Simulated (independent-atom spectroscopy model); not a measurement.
# Ba4Sb2O: what X-rays and electrons would show

What would one expect for Ba4Sb2O? Wanted: its thin-foil X-ray spectrum, its fluorescence spectrum, its attenuation of X-rays and its photoelectron survey.

Method: independent atoms, textbook formulas over atomic cross sections; no chemical shifts or fine structure; level and line energies, yields and scattering factors come from tables; computed with independent-atom spectroscopy model, version 2.

## 1. Composition and density

```
formula          : Ba4Sb2O
density          : 5.72 g/cm³ (from a measured cell)
molar mass       : 808.83 g/mol
atoms per volume : 29.8 per nm³
```

| element | atoms (%) | mass (%) |
| --- | --- | --- |
| Ba | 57.1 | 67.9 |
| Sb | 28.6 | 30.1 |
| O | 14.3 | 2.0 |

## 2. X-ray lines from a thin foil

Model: thin-foil X-ray emission: photons = atoms x relativistic binary-encounter-Bethe cross section (averaged denominator) with Coster-Kronig feeding x tabulated yield and branching; no absorption or detector response; main K, L (from Ca) and M (from Gd) lines over 0.5 percent, close pairs merged.

Given to the script:

```json
{
  "elements": ["Ba", "Sb", "O"],
  "counts": [4, 2, 1],
  "density": 5.72,
  "beam_energy": 80.0,
  "range_end": 10
}
```

Units: density in g/cm³, beam_energy in keV, range_end in keV.

Values from the result record (blanks as "-"):

```text
{
  "status": "converged",
  "line_element": ["O", "Sb", "Sb", "Sb", "Sb", "Sb", "Ba", "Sb", "Ba", "Sb", "Ba", "Sb", "Ba", "Ba", "Ba", "Ba", "Ba", "Ba"],
  "line_name": ["Ka1+2", "Ll", "Ln", "La1+2", "Lb1", "Lb3+4", "Ll", "Lb2+15", "Ln", "Lg1", "La1+2", "Lg2+3", "Lb1", "Lb3+4", "Lb6", "Lb2+15", "Lg1", "Lg2+3"],
  "line_energy [keV]": [0.5249, 3.1885, 3.4367, 3.6037, 3.8435, 3.915, 3.9542, 4.1008, 4.3308, 4.349, 4.4647, 4.5999, 4.8275, 4.8974, 4.994, 5.1568, 5.5311, 5.8044],
  "line_intensity [% of strongest]": [16.128, 2.2279, 0.73627, 59.277, 25.769, 9.8177, 3.8597, 7.4802, 1.2263, 3.3147, 100.0, 1.9942, 44.148, 17.295, 0.86649, 15.794, 7.1366, 3.9601]
}
```

Spectrum (EDX); heights are relative areas.

```
 O Kα1+2 0.5249      16.1 #####
    Sb Lℓ 3.188      2.23 #
    Sb Lη 3.437     0.736 
 Sb Lα1+2 3.604      59.3 ###################
   Sb Lβ1 3.844      25.8 ########
 Sb Lβ3+4 3.915      9.82 ###
    Ba Lℓ 3.954      3.86 #
Sb Lβ2+15 4.101      7.48 ##
    Ba Lη 4.331      1.23 
   Sb Lγ1 4.349      3.31 #
 Ba Lα1+2 4.465       100 ################################
 Sb Lγ2+3 4.600      1.99 #
   Ba Lβ1 4.827      44.1 ##############
 Ba Lβ3+4 4.897      17.3 ######
   Ba Lβ6 4.994     0.866 
Ba Lβ2+15 5.157      15.8 #####
   Ba Lγ1 5.531      7.14 ##
 Ba Lγ2+3 5.804      3.96 #
```
(% of the strongest)

## 3. Fluorescence lines

Model: primary fluorescence of a thick sample under monochromatic X-rays (Sherman equation, cascade cross sections of xraylib); no secondary enhancement or detector response; lines over 1 keV and 0.3 percent, close pairs merged; depth is the 1/e depth of the way in and out.

Given to the script:

```json
{
  "elements": ["Ba", "Sb", "O"],
  "counts": [4, 2, 1],
  "density": 5.72,
  "photon_energy": 12.0,
  "incidence_angle": 45,
  "take_off_angle": 45
}
```

Units: density in g/cm³, photon_energy in keV, incidence_angle in degrees, take_off_angle in degrees.

Values from the result record (blanks as "-"):

```text
{
  "status": "converged",
  "line_element": ["Sb", "Sb", "Sb", "Sb", "Sb", "Ba", "Sb", "Ba", "Sb", "Ba", "Sb", "Ba", "Ba", "Ba", "Ba", "Ba", "Ba"],
  "line_name": ["Ll", "Ln", "La1+2", "Lb1", "Lb3+4", "Ll", "Lb2+15", "Ln", "Lg1", "La1+2", "Lg2+3", "Lb1", "Lb3+4", "Lb6", "Lb2+15", "Lg1", "Lg2+3"],
  "line_energy [keV]": [3.1885, 3.4367, 3.6037, 3.8435, 3.915, 3.9542, 4.1008, 4.3308, 4.349, 4.4647, 4.5999, 4.8275, 4.8974, 4.994, 5.1568, 5.5311, 5.8044],
  "line_intensity [% of strongest]": [0.86867, 0.40821, 29.96, 17.985, 10.087, 4.8233, 4.9009, 1.6996, 2.1289, 100.0, 1.7741, 61.836, 28.498, 1.0109, 19.665, 8.4927, 5.0031],
  "line_depth [um]": [1.5762, 1.8504, 2.0431, 2.3293, 2.4165, 2.4646, 2.6485, 2.1272, 2.1436, 1.9722, 2.0923, 2.1498, 2.2129, 2.3008, 2.4556, 1.8265, 1.6966]
}
```

Spectrum (XRF), without widths or background.

```
    Sb Lℓ 3.188     0.869 
    Sb Lη 3.437     0.408 
 Sb Lα1+2 3.604      30.0 ##########
   Sb Lβ1 3.844      18.0 ######
 Sb Lβ3+4 3.915      10.1 ###
    Ba Lℓ 3.954      4.82 ##
Sb Lβ2+15 4.101      4.90 ##
    Ba Lη 4.331      1.70 #
   Sb Lγ1 4.349      2.13 #
 Ba Lα1+2 4.465       100 ################################
 Sb Lγ2+3 4.600      1.77 #
   Ba Lβ1 4.827      61.8 ####################
 Ba Lβ3+4 4.897      28.5 #########
   Ba Lβ6 4.994      1.01 
Ba Lβ2+15 5.157      19.7 ######
   Ba Lγ1 5.531      8.49 ###
 Ba Lγ2+3 5.804      5.00 ##
```
(% of the strongest)

## 4. Attenuation of hard X-rays

Model: mass attenuation by the mixture rule over the Elam, Ravel and Sieber tables (photoabsorption, coherent and incoherent scattering); narrow-beam half-value layer.

Given to the script:

```json
{
  "elements": ["Ba", "Sb", "O"],
  "counts": [4, 2, 1],
  "density": 5.72,
  "photon_energy": [2.23, 5, 17.48, 20, 50, 100, 103.0, 153.0, 356, 661.7]
}
```

Units: density in g/cm³, photon_energy in keV.

Values from the result record (blanks as "-"):

```text
{
  "status": "converged",
  "mass_attenuation [cm^2/g]": [1627.0, 431.23, 38.415, 26.796, 12.741, 2.0231, 1.8725, 0.69222, 0.14207, 0.077093],
  "half_value_layer [mm]": [0.00074481, 0.0028101, 0.031545, 0.045223, 0.095107, 0.59898, 0.64716, 1.7506, 8.5298, 15.719],
  "photo_share [%]": [99.564, 98.862, 95.78, 94.798, 96.432, 89.274, 88.722, 77.917, 35.934, 14.008],
  "coherent_share [%]": [0.4345, 1.1297, 4.0074, 4.88, 2.7184, 5.3495, 5.487, 7.3405, 7.394, 4.0902],
  "incoherent_share [%]": [0.0010263, 0.008505, 0.21206, 0.32169, 0.84987, 5.3762, 5.7914, 14.743, 56.672, 81.902]
}
```

Linear coefficient and transmission through 1 mm:

| energy (keV) | μ/ρ (cm²/g) | μ (1/cm) | half-value layer (mm) | through 1 mm |
| --- | --- | --- | --- | --- |
| 2.230 | 1630 | 9310 | 7.45e-04 | < 1e-13 |
| 5.000 | 431 | 2470 | 0.00281 | < 1e-13 |
| 17.48 | 38.4 | 220 | 0.0315 | 2.9e-10 |
| 20.00 | 26.8 | 153 | 0.0452 | 2.2e-07 |
| 50.00 | 12.7 | 72.9 | 0.0951 | 6.8e-04 |
| 100.0 | 2.02 | 11.6 | 0.599 | 0.31 |
| 103.0 | 1.87 | 10.7 | 0.647 | 0.34 |
| 153.0 | 0.692 | 3.96 | 1.75 | 0.67 |
| 356.0 | 0.142 | 0.813 | 8.53 | 0.92 |
| 661.7 | 0.0771 | 0.441 | 15.7 | 0.96 |

## 5. XPS survey

Model: photoelectron survey: area = atoms x Dirac-Hartree-Slater cross section x dipole angular factor (unpolarised) x TPP-2M path with the stated gap; tabulated elemental binding energies, no chemical shifts, flat transmission; full shells over 14 eV, above 150 eV kinetic energy and 1 percent.

Given to the script:

```json
{
  "elements": ["Ba", "Sb", "O"],
  "counts": [4, 2, 1],
  "density": 5.72,
  "photon_energy": 1486.7,
  "source_analyser_angle": 90,
  "valence_electrons": 24,
  "tpp_gap_parameter": 0.0
}
```

Units: density in g/cm³, photon_energy in eV, source_analyser_angle in degrees, tpp_gap_parameter in eV.

Values from the result record (blanks as "-"):

```text
{
  "status": "converged",
  "peak_element": ["Ba", "Ba", "Ba", "Sb", "Sb", "Ba", "Ba", "Sb", "Sb", "Ba", "Ba", "Ba", "Sb", "O", "Sb", "Sb", "Ba", "Ba", "Sb", "Sb", "Ba", "Ba", "Ba"],
  "peak_orbital": ["5p3/2", "5p1/2", "5s", "4d5/2", "4d3/2", "4d5/2", "4d3/2", "4p", "4s", "4p3/2", "4p1/2", "4s", "3d5/2", "1s", "3d3/2", "3p3/2", "3d5/2", "3d3/2", "3p1/2", "3s", "3p3/2", "3p1/2", "3s"],
  "peak_binding [eV]": [14.8, 17.0, 30.3, 32.1, 33.3, 89.9, 92.6, 95.6, 153.2, 178.6, 192.0, 253.5, 528.2, 532.0, 537.5, 766.4, 780.5, 795.7, 812.7, 940.0, 1063.0, 1137.0, 1293.0],
  "peak_area [% of strongest]": [3.081, 1.5556, 1.68, 6.5229, 4.5598, 23.788, 16.552, 10.537, 3.1654, 19.052, 9.2411, 7.9408, 40.486, 4.2159, 27.813, 21.437, 100.0, 67.771, 9.8504, 6.5712, 34.196, 13.658, 7.6054]
}
```

With kinetic energies (work function left out):

```
    peak  binding (eV)  kinetic (eV)  area (%)
Ba 5p3/2          14.8        1471.9      3.08
Ba 5p1/2          17.0        1469.7      1.56
   Ba 5s          30.3        1456.4      1.68
Sb 4d5/2          32.1        1454.6      6.52
Sb 4d3/2          33.3        1453.4      4.56
Ba 4d5/2          89.9        1396.8      23.8
Ba 4d3/2          92.6        1394.1      16.6
   Sb 4p          95.6        1391.1      10.5
   Sb 4s         153.2        1333.5      3.17
Ba 4p3/2         178.6        1308.1      19.1
Ba 4p1/2         192.0        1294.7      9.24
   Ba 4s         253.5        1233.2      7.94
Sb 3d5/2         528.2         958.5      40.5
    O 1s         532.0         954.7      4.22
Sb 3d3/2         537.5         949.2      27.8
Sb 3p3/2         766.4         720.3      21.4
Ba 3d5/2         780.5         706.2       100
Ba 3d3/2         795.7         691.0      67.8
Sb 3p1/2         812.7         674.0      9.85
   Sb 3s         940.0         546.7      6.57
Ba 3p3/2        1063.0         423.7      34.2
Ba 3p1/2        1137.0         349.7      13.7
   Ba 3s        1293.0         193.7      7.61
```

Spectrum (XPS); heights are relative areas.

```
Ba 5p3/2 14.80      3.08 #
Ba 5p1/2 17.00      1.56 
   Ba 5s 30.30      1.68 #
Sb 4d5/2 32.10      6.52 ##
Sb 4d3/2 33.30      4.56 #
Ba 4d5/2 89.90      23.8 ########
Ba 4d3/2 92.60      16.6 #####
   Sb 4p 95.60      10.5 ###
   Sb 4s 153.2      3.17 #
Ba 4p3/2 178.6      19.1 ######
Ba 4p1/2 192.0      9.24 ###
   Ba 4s 253.5      7.94 ###
Sb 3d5/2 528.2      40.5 #############
    O 1s 532.0      4.22 #
Sb 3d3/2 537.5      27.8 #########
Sb 3p3/2 766.4      21.4 #######
Ba 3d5/2 780.5       100 ################################
Ba 3d3/2 795.7      67.8 ######################
Sb 3p1/2 812.7      9.85 ###
   Sb 3s 940.0      6.57 ##
 Ba 3p3/2 1063      34.2 ###########
 Ba 3p1/2 1137      13.7 ####
    Ba 3s 1293      7.61 ##
```
(% of the strongest)

## 6. Summary of results

```
                               quantity                 value
               strongest thin-foil line   Ba Lα1+2, 4.465 keV
            strongest fluorescence line   Ba Lα1+2, 4.465 keV
                     depth of that line               1.97 μm
half-value layer at 2.230 and 661.7 keV  7.45e-04 and 15.7 mm
           strongest photoelectron peak    Ba 3d5/2, 780.5 eV
```

In the thin-foil spectrum the strongest is Ba Lα1+2 at 4.465 keV; Ba gives 61 % of the summed signal with 57 % of the atoms. Sb Lβ1 and Ba Lℓ lie only 110 eV apart and may overlap, as may others. In the fluorescence the strongest is Ba Lα1+2 at 4.465 keV; Ba gives 77 % of the summed signal with 57 % of the atoms. O shows nothing within the model's range and threshold. Absorption leads at 153.0 keV and Compton scattering from 356.0 keV on. The strongest feature of the survey is Ba 3d5/2 at 780.5 eV. With 57 % of the atoms, Ba carries 69 % of the listed signal. The 2s peaks of N, O and F are left out. Independent atoms give no chemical shifts, near-edge structure or detector effects.
